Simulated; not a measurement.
**HCl**

Computed with an electronic-structure code (plane waves, PAW, 420 eV cutoff): PBE, scalar-relativistic, no spin polarisation, 10×10×10 k-mesh, Gaussian smearing of 0.05 eV. The datasets are the program's generated set soft_2.

```cif
data_structure
_symmetry_space_group_name_H-M 'Fm-3m'
_symmetry_Int_Tables_number 225
_cell_length_a 4.5311
_cell_length_b 4.5311
_cell_length_c 4.5311
_cell_angle_alpha 90.000
_cell_angle_beta 90.000
_cell_angle_gamma 90.000
_cell_volume 93.03
loop_
_atom_site_label
_atom_site_type_symbol
_atom_site_symmetry_multiplicity
_atom_site_Wyckoff_symbol
_atom_site_fract_x
_atom_site_fract_y
_atom_site_fract_z
_atom_site_occupancy
H1 H 4 a 0.00000 0.00000 0.00000 1
Cl1 Cl 4 b 0.50000 0.00000 0.00000 1
```

The chain of runs began from a cell as deposited in COD, expanded in volume. The relaxed cell keeps the space group but stands far from the database's in volume, proportions or bond lengths, so the results may not describe the measured structure. The database's entry of this formula in the relaxed cell's space group, Fm-3m, has axes of 5.475 × 5.475 × 5.475 Å and 20.52 Å³/atom (1967), the relaxed one 4.531 × 4.531 × 4.531 Å and 11.63.

The cell above was scaled in volume, its shape and atoms being fixed by the lattice's symmetry. Energies are counted from the cell above.

The cell is relaxed to zero pressure at this level.

```csv
V (Å³/atom),ΔE (meV/atom),P from the stress (GPa)
11.164,3.32,2.47
11.396,0.75,1.15
11.629,0.00,0.00
11.861,0.81,-1.00
12.094,2.96,-1.90
```

Do the energies and the pressures agree? Compare −ΔE/ΔV between neighbouring points (1 meV/Å³ = 0.1602 GPa) with the mean of their pressures.

```json
{"interval (Å³/atom)": "11.16 to 11.40", "−ΔE/ΔV (GPa)": "1.8", "mean P (GPa)": "1.8"}
{"interval (Å³/atom)": "11.40 to 11.63", "−ΔE/ΔV (GPa)": "0.5", "mean P (GPa)": "0.6"}
{"interval (Å³/atom)": "11.63 to 11.86", "−ΔE/ΔV (GPa)": "-0.6", "mean P (GPa)": "-0.5"}
{"interval (Å³/atom)": "11.86 to 12.09", "−ΔE/ΔV (GPa)": "-1.5", "mean P (GPa)": "-1.4"}
```
They differ by 0.06 GPa at most.

What do the two routes give for V0, B0 and B0′?

A third-order Birch–Murnaghan fit of the energies: V0 = 11.62 Å³/atom, B0 = 54 GPa, B0′ = 6.6. A polynomial of P in ln V, with B = −dP/d ln V at P = 0: V0 = 11.63 Å³/atom, B0 = 53 GPa, B0′ = 5.7. B0′ isn't converged to its last digit.

B0·V0 = 54.0 GPa × 11.62 Å³ = 3.92 eV/atom sets the scale: near the minimum ΔE ≈ ½ B0 V0 x², with x = V/V0 − 1, and a pressure of 0.5 GPa squeezes the volume by about 1 %. At the ends of the curve: x = −3.9 % predicts 3.0 meV/atom and the run gives 3.3; x = +4.1 % predicts 3.3 meV/atom and the run gives 3.0. Compression costs more and expansion less than the parabola says, since the crystal stiffens as it shrinks; B0′ measures that. The run is a metal.

Cost: 5 of the runs behind this (PBE single point; inputs of 2 atoms) needed 0.33 to 2.7 s of wall time each (median 0.35 s), on 4 threads of Arm Neoverse V1. Launch command: `dft run input.yaml --threads 4 --pin off --max-ram 7168MiB --backend cpu --events-out ev --progress --plain --runs-dir out`. The hosts were shared with other jobs. The program was a development build.
